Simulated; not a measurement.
Write the native input for the program that does the following.

```
Task                : single point
Functional          : PBE
Potentials or basis : built-in PAW
Cutoff              : 420 eV (not typed: the program's choice for these potentials)
k mesh              : 8 × 8 × 4
Occupations         : gaussian, width 0.028 eV
Spin                : collinear spin, ferromagnetic start
Starting moments    : [0.0, 0.0, 3.0] μB
```

Crystal: CrBr2.

```
Br Cr
1.0
     3.74467   -1.83106    0.00000
     3.74467    1.83106    0.00000
    -0.72685    0.00000    6.46595
Br Cr
2 1
Direct
  0.35423 0.35423 0.76677
  0.64577 0.64577 0.23323
  0.00000 0.00000 0.00000
```

The cell is a database's computed one.

One way to write it, as run:

input.yaml

```yaml
crystal:
  lattice:
    - [3.744669, -1.831055, 0.0]
    - [3.744669, 1.831055, 0.0]
    - [-0.726847, 0.0, 6.465946]
  atoms:
    - { symbol: Br, position: [0.354226, 0.354226, 0.766772] }
    - { symbol: Br, position: [0.645774, 0.645774, 0.233228] }
    - { symbol: Cr, position: [0.0, 0.0, 0.0], spin: 3.0 }
hamiltonian:
  xc: pbe
  pseudopotentials: { kind: paw }
magnetization:
  spin_polarized: true
kpoints:
  mp_grid: { grid: [8, 8, 4] }
scf:
  occupations: { method: gaussian, width: 0.028 }
output:
  forces: true
  stress: true
  eigenvalues: true
```

Potentials or basis: built-in PAW.

Launch:

```console
$ dft run input.yaml --threads 2 --pin off --max-ram 5632MiB --backend cpu --events-out ev --progress --plain --runs-dir out
```

Results of the run:

The pressure is -0.2 GPa and the largest force is 0.137 eV/Å. The band gap on the k mesh is 0.51 eV, indirect (least direct gap 0.71 eV), the net moment is 4.00 μB per cell and the absolute moment is 4.19 μB per cell. The site moments are Br -0.02; Cr +3.51 μB.

Caveat: this functional lacks dispersion, which binds the layers, so the pressure and a relaxed spacing across them are unreliable.

It took 4.8 s on 2 threads of Intel(R) Xeon(R) Platinum 8488C (Sapphire Rapids) (shared host), peak memory 0.57 GiB.
